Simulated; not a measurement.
A surface is cut from this relaxed crystal of Ca3BN3:

```
CELL_PARAMETERS angstrom
3.56603 0.00000 0.00000
0.00000 3.56603 0.00000
0.00000 0.00000 8.16188
ATOMIC_POSITIONS crystal
Ca 0.50000 0.50000 0.27667
Ca 0.50000 0.50000 0.72333
Ca 0.00000 0.00000 0.00000
B 0.00000 0.00000 0.50000
N 0.00000 0.00000 0.33406
N 0.00000 0.00000 0.66594
N 0.50000 0.50000 0.00000
```

Miller indices refer to the conventional cell of P4/mmm (No. 123), a = 3.566 Å, b = 3.566 Å, c = 8.162 Å, α = 90.00°, β = 90.00°, γ = 90.00°. The bulk's gap is 0.59 eV.

The (001) slab of 12 planes, 15.0 Å thick with 15 Å of vacuum as cut; outer planes N (top) and B (bottom).

All numbers below come from DFT PBE, scalar-relativistic, plane waves, PAW. Cutoff 420 eV; k points 10×10×1 on the computed 14-atom cell (Γ-centred); Gaussian smearing, width 0.05 eV; no spin polarisation. A dipole correction removes the field between periodic images along c.

This cut of an insulator is polar or leaves open shells, so the slab is metallic here; real surfaces compensate by reconstruction or adsorbates.

Results for the relaxed slab:

| Quantity | Value |
| --- | --- |
| Surface energy (mean of both faces) | 3.59 J/m² |
| Gap of the slab on the mesh | none (metal or semimetal) |
| Work function | 4.31 eV (top), 6.66 eV (bottom) |
| Dipole of the slab along +c, per cell | 0.16 e·Å |

Relaxation lowers the energy by 0.512 J/m² a face; the largest move is 0.344 Å.

```csv
plane (bottom to top),atoms,"spacing to next, bulk (Å)",relaxed (Å),change (%),rumpling (Å)
1,B,1.354,1.308,-3.4,0.000
2,N,0.468,0.099,-78.8,0.000
3,Ca,2.258,2.402,+6.4,0.000
4,CaN,2.258,2.297,+1.7,0.001
5,Ca,0.468,0.416,-11.1,0.000
6,N,1.354,1.360,+0.4,0.000
7,B,1.354,1.351,-0.3,0.000
8,N,0.468,0.547,+16.7,0.000
9,Ca,2.258,2.372,+5.0,0.000
10,CaN,2.258,2.505,+10.9,0.213
11,Ca,0.468,-0.012,-102.5,0.000
12,N,,,,0.000
```

Spin polarisation was left out, and a magnetic state may lie lower. Gaps are read on the k points sampled, so a band crossing between them can be missed.

Wall-clock times, where recorded: PBE single point (2 runs, 7 to 14 atoms), 26 to 70 s each; PBE cell relaxation (7 atoms), 1.8 min; PBE relaxation (14 atoms), 7.6 min. They ran on one thread (processor not recorded). Each time covers all that its run computed. The program was a development build.
